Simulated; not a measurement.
# TiCo2 (Fd-3m): reference runs, part 2 of 2

Earlier steps stand in the parts before.

### 3 Single point, PBE, collinear spin, ferromagnetic start (atoms moved at random, drawn with an rms of 0.05 Å)

The input, input.yaml:

```yaml
crystal:
  lattice:
    - [0.0, 3.352, 3.352]
    - [3.352, 0.0, 3.352]
    - [3.352, 3.352, 0.0]
  atoms:
    - { symbol: Co, position: [0.121794, 0.631178, 0.122049], spin: 2.0 }
    - { symbol: Co, position: [0.119116, 0.119506, 0.632594], spin: 2.0 }
    - { symbol: Co, position: [0.625928, 0.105576, 0.141212], spin: 2.0 }
    - { symbol: Co, position: [0.126916, 0.120096, 0.125248], spin: 2.0 }
    - { symbol: Ti, position: [0.754668, 0.744088, 0.754503], spin: 1.0 }
    - { symbol: Ti, position: [0.490274, 0.499951, 0.493298], spin: 1.0 }
hamiltonian:
  xc: pbe
  pseudopotentials: { kind: paw }
magnetization:
  spin_polarized: true
kpoints:
  mp_grid: { grid: [7, 7, 7] }
scf:
  occupations: { method: fermi_dirac, width: 0.05 }
output:
  forces: true
  stress: true
  eigenvalues: true
```

Potentials or basis: built-in PAW.

On the command line:

```bash
$ dft run input.yaml --threads 2 --pin off --max-ram 5120MiB --backend cpu --events-out ev --progress --plain --runs-dir out
```

Output:

```text
Warning: RAYON_NUM_THREADS=2 ignored (pool sized by the plan → 2); use --threads N
Engine: dft, aarch64-unknown-linux-gnu
Pseudopotentials: kind: paw
Pseudopotential: Co, paw, valence charge 17, recommended cutoff 420 eV (normal), Co.paw
Pseudopotential: Ti, paw, valence charge 12, recommended cutoff 420 eV (normal), Ti.paw
Functional definition: PBE
  parameter kappa = 0.804
  parameter beta = 0.06672455060314922
  exchange = pbe_x(kappa = kappa, mu = beta*pi^2/3)
  correlation = pbe_c(beta = beta)
Crystal: 6 atoms, lattice volume = 75.326 Å³
Basis set: ecut = 420 eV, 1459 PW (Γ), exchange–correlation on 64×64×64 points (8 copies of the dense FFT grid, shifted against one another)
Bands: 62, of which v1, the nominal top of the filled ones, is band 46 counted from 1 (45 counted from 0)
Symmetry: 1 space group operations
Space group: P1 (ITA 1), of the structure as read, at distance tolerance 4.2e-5 Å
Magnetic group: BNS 1.1 (UNI 1), of the structure as read, at distance tolerance 4.2e-5 Å
k-points: 172 of 343 (time reversal used)
Non-local potential: Co, projectors of the file, l = 0: 3, l = 1: 2, l = 2: 3, l = 3: 1
Non-local potential: Ti, projectors of the file, l = 0: 3, l = 1: 2, l = 2: 3, l = 3: 1
PAW form: soft (Blöchl's): semilocal exchange-correlation on the pseudo side does not see the compensation charge
PAW one-centre angular grid: Co, 590 points (default); XC on 64 Gauss nodes
PAW one-centre angular grid: Ti, 590 points (default); XC on 64 Gauss nodes
Initial density: superposition of atomic densities (chi_scale 0.1, normalization cell)
Starting moments: Σ|m| = 10 μB on 6 of 6 sites
Initial wavefunctions: pseudopotential atomic-orbital guess
Functional: x = pbe(κ = 0.804, μ = 0.2195149727645171), c = pbe(β = 0.06672455060314922)
[... 15 lines left out ...]
SCF iter  13: F=—  HF=-25505.762064 eV  |F-HF|=—  |Δ(HF+E_count)|=   6.07e-8  Δρ=4.60e-5 (↑1.09e-5 ↓4.60e-5)  dr2=1.08e-6  dr2_m=4.70e-7  M=2.260 μB ∫|m|=4.111 μB  β_m=0.90  ethr=3.14e-9  ⟨swp⟩=2.0  Hψ=28546  notcnv=0  defer=948
SCF iter  14: F=—  HF=-25505.762065 eV  |F-HF|=—  |Δ(HF+E_count)|=   4.48e-7  Δρ=4.22e-5 (↑3.44e-5 ↓4.22e-5)  dr2=3.06e-6  dr2_m=2.52e-8  M=2.260 μB ∫|m|=4.113 μB  β_m=0.68  ethr=1.17e-9  ⟨swp⟩=2.0  Hψ=36846  notcnv=0  defer=948
SCF iter  15: F=—  HF=-25505.762065 eV  |F-HF|=—  |Δ(HF+E_count)|=   2.06e-7  Δρ=2.02e-5 (↑1.87e-5 ↓2.02e-5)  dr2=8.13e-7  dr2_m=1.01e-8  M=2.260 μB ∫|m|=4.113 μB  β_m=0.56  ethr=1.17e-9  ⟨swp⟩=2.0  Hψ=36130  notcnv=0  defer=948
SCF iter  16: F=—  HF=-25505.762064 eV  |F-HF|=—  |Δ(HF+E_count)|=   8.58e-8  Δρ=5.15e-6 (↑5.15e-6 ↓4.37e-6)  dr2=5.63e-8  dr2_m=2.41e-9  M=2.260 μB ∫|m|=4.113 μB  β_m=0.55  ethr=8.84e-10  ⟨swp⟩=2.0  Hψ=26783  notcnv=0  defer=948
SCF iter  17: F=—  HF=-25505.762064 eV  |F-HF|=—  |Δ(HF+E_count)|=   6.96e-9  Δρ=4.73e-6 (↑2.47e-6 ↓4.73e-6)  dr2=2.18e-8  dr2_m=1.87e-9  M=2.260 μB ∫|m|=4.113 μB  β_m=0.57  ethr=6.12e-11  ⟨swp⟩=2.0  Hψ=28520  notcnv=0  defer=948
SCF iter  18: F=—  HF=-25505.762064 eV  |F-HF|=—  |Δ(HF+E_count)|=   7.25e-9  Δρ=1.01e-5 (↑4.26e-6 ↓1.01e-5)  dr2=1.32e-7  dr2_m=6.09e-9  M=2.260 μB ∫|m|=4.113 μB  β_m=0.78  ethr=2.37e-11  ⟨swp⟩=2.2  Hψ=27527  notcnv=0  defer=948
SCF iter  19: F=-25505.762064 eV  HF=-25505.762064 eV  |F-HF|=1.42e-8  |Δ(HF+E_count)|=   3.35e-9  Δρ=3.24e-6 (↑1.44e-6 ↓3.24e-6)  dr2=1.55e-8  dr2_m=6.17e-10  M=2.260 μB ∫|m|=4.113 μB  ethr=2.37e-11  ⟨swp⟩=8.3  Hψ=72899  notcnv=0
SCF 1 converged in 19 iterations: F = -25505.762064 eV  dr2 = 1.55e-8
SCF converged after 19 iterations
Magnetization: 2.2599 μB (47.1300 up, 44.8700 down)
Absolute magnetization: 4.1135 μB (∫|ρ↑−ρ↓|, with the PAW one-centre terms)
Spin contamination: 0.3180 ħ² per cell (⟨S²⟩ above its minimum at these occupations)
Per-site moments (μB) at R_I (Å): [(0.7994658731472314, 0.9492505751605123), (0.7971602784823874, 0.9560169008357086), (0.776094520415885, 0.9492505751605123), (0.7888357288167908, 0.9642524931876832), (-0.3085732879050526, 1.1302558789766743), (-0.319123259858359, 1.1238377640081005)]
Free energy (F): -25505.762064 eV
Harris-Foulkes:  -25505.762064 eV  (|F-HF|=1.42e-8)
Internal energy: -25505.692801 eV  (E = F + TS)
E sigma→0 (E₀):  -25505.727433 eV
Entropy (-TS):   -0.069263 eV (-11.544 meV/atom)
Fermi energy:    17.036049 eV
--- Per-component energies (eV) ---
  E_band       = -1324.787350
  E_kinetic    = 2367.672811
  E_local      = -14374.478417  (includes V_loc(G=0)·N_el)
  E_nonlocal   = 1819.934221
  E_hartree    = 6110.519643
  E_xc         = -834.894553
  E_vxc        = -1069.914448  (∫ρ·V_xc dr)
  E_paw        = -8150.322556  (= ΣΔE_a)
  E_vpaw       = -2289.037779  (= ΣTr[D̂ρ^β])
  E_aug_tail   = 0.000544  (compensation charges beyond the density's cutoff)
  E_ewald      = -12444.124494
  E_smearing   = -0.069263  (= −TS)
  E_closure    = -0.000000  (closes the sum)
  Σ components = -25505.762064   (vs F -25505.762064, Δ=0.00e0)
--- Forces (eV/Å), atoms counted from 1 ---
  atom   1  Co    -0.53831139     0.58028695    -0.41930429
  atom   2  Co    -0.02620678    -0.34369293     0.23216183
  atom   3  Co     0.31657333    -0.42235513     0.10545739
  atom   4  Co     0.26109060     0.01565608     0.19084556
  atom   5  Ti    -0.06846657    -0.26832312    -0.16117819
  atom   6  Ti     0.05533093     0.43841508     0.05202626
  max |Σ_I F_I| component: 1.31e-5 eV/Å
--- Stress (GPa, compression-positive) ---
       -3.117925      -0.316844      -0.637345
       -0.316844      -3.075482      -0.188433
       -0.637345      -0.188433      -3.185287
  P = ⅓ Tr σ = -3.1262 GPa (-31.262 kbar)
--- Band table (eV; the first three rows and the last of 344) ---
  k-point 0 ↑: bands = ["-78.5076", "-78.4485", "-78.4378", "-78.4186", "-42.1046", "-41.8435", "-41.8377", "-41.8335", "-41.7415", "-41.7367", "-41.6099", "-41.6050", "-41.5960", "-41.5893", "-41.5783", "-41.5716", "-39.9485", "-39.8622", "-16.2749", "-16.2482", "-16.2174", "-16.0838", "-16.0602", "-16.0376", "8.9336", "12.0938", "12.8430", "12.8855", "12.9033", "13.6306", "13.6612", "13.6747", "13.9506", "13.9531", "15.7887", "15.8230", "15.8368", "15.8586", "15.8856", "15.9243", "15.9478", "15.9606", "15.9786", "16.0052", "16.3492", "16.4139", "16.4711", "17.3237", "17.3390", "17.3425", "17.9335", "17.9385", "17.9899", "18.2867", "19.5977", "19.6047", "22.3993", "22.5797", "22.6923", "24.7527", "24.7922", "24.9648"]
  k-point 1 ↑: bands = ["-78.5054", "-78.4486", "-78.4395", "-78.4190", "-42.0908", "-41.8408", "-41.8342", "-41.8267", "-41.7387", "-41.7326", "-41.6203", "-41.6108", "-41.5991", "-41.5976", "-41.5791", "-41.5780", "-39.9447", "-39.8655", "-16.2747", "-16.2507", "-16.2220", "-16.0794", "-16.0586", "-16.0378", "9.1602", "12.1838", "12.8920", "12.9255", "12.9425", "13.5412", "13.7071", "13.7407", "13.9963", "14.0012", "15.5028", "15.5241", "15.5665", "15.6183", "15.6363", "15.9054", "15.9204", "15.9559", "16.1717", "16.2255", "16.2569", "16.5470", "16.5895", "17.1636", "17.3380", "17.4575", "17.4636", "17.9072", "17.9460", "18.9928", "19.5631", "19.5739", "21.5804", "22.2977", "22.4363", "24.7397", "24.8329", "25.2962"]
  k-point 2 ↑: bands = ["-78.4998", "-78.4493", "-78.4437", "-78.4199", "-42.0566", "-41.8347", "-41.8239", "-41.8117", "-41.7286", "-41.7187", "-41.6606", "-41.6268", "-41.6176", "-41.6071", "-41.5873", "-41.5782", "-39.9351", "-39.8740", "-16.2765", "-16.2542", "-16.2316", "-16.0704", "-16.0581", "-16.0342", "9.8016", "12.3327", "13.0017", "13.0471", "13.0666", "13.2628", "13.8670", "13.9148", "14.1412", "14.1600", "14.9249", "15.0945", "15.1141", "15.2027", "15.2275", "15.4317", "15.9185", "15.9288", "15.9452", "16.1558", "16.1783", "16.9682", "17.0483", "17.1073", "17.3377", "17.4197", "17.4576", "17.9806", "17.9852", "19.3812", "19.5292", "19.6610", "20.3433", "21.8032", "21.8458", "24.2563", "24.3185", "25.5887"]
  k-point 171 ↓: bands = ["-77.5407", "-77.5044", "-77.4903", "-77.4810", "-41.0559", "-40.9020", "-40.8796", "-40.8544", "-40.8165", "-40.7859", "-40.7562", "-40.7458", "-40.7288", "-40.6908", "-40.6753", "-40.6564", "-40.1985", "-40.1743", "-16.5742", "-16.5586", "-16.5068", "-16.3747", "-16.3277", "-16.3163", "11.1003", "12.0161", "13.2981", "13.4023", "13.5724", "13.9972", "14.5909", "14.7029", "14.7804", "14.8511", "14.9737", "15.0426", "15.1645", "15.2221", "15.3158", "15.4011", "16.4567", "16.5151", "16.5825", "16.8861", "17.1121", "17.3337", "17.3675", "17.4427", "17.5248", "17.7401", "18.1715", "18.1921", "18.4528", "18.7087", "19.3661", "19.5163", "20.4152", "20.6833", "20.8450", "24.5660", "24.7597", "26.3131"]
```

Wall time 3.3 min (2 threads of Arm Neoverse V2, shared host); peak memory 1.3 GiB.

What came out:

* Free energy: -25505.7621 eV
* Pressure: -3.1 GPa
* Largest force: 0.896 eV/Å
* Band gap on the k mesh: none (metal or under the smearing width)
* Net moment: 2.26 μB per cell
* Absolute moment: 4.11 μB per cell
* Site moments: Co +0.80, +0.78, +0.79; Ti -0.31, -0.32 μB

Forces on the atoms (eV/Å):
```
Co  -0.538  0.580 -0.419
Co  -0.026 -0.344  0.232
Co   0.317 -0.422  0.105
Co   0.261  0.016  0.191
Ti  -0.068 -0.268 -0.161
Ti   0.055  0.438  0.052
```

Stress tensor (GPa, compression positive):
```
-3.12 -0.32 -0.64
-0.32 -3.08 -0.19
-0.64 -0.19 -3.19
```

Levels at points of the mesh, in eV from the Fermi level:
Spin up:
| k point | band 45 | band 46 | band 47 | band 48 | band 49 | band 50 |
| --- | --- | --- | --- | --- | --- | --- |
| (0.00, 0.00, 0.00) | -0.69 | -0.62 | -0.56 | 0.29 | 0.30 | 0.31 |
Spin down:
| k point | band 41 | band 42 | band 43 | band 44 | band 45 | band 46 | band 47 | band 48 | band 49 | band 50 |
| --- | --- | --- | --- | --- | --- | --- | --- | --- | --- | --- |
| (0.00, 0.00, 0.00) | -0.50 | -0.50 | -0.26 | -0.25 | -0.18 | -0.16 | -0.14 | 0.99 | 1.01 | 1.05 |

Caveat: the starting moments weren't kept.
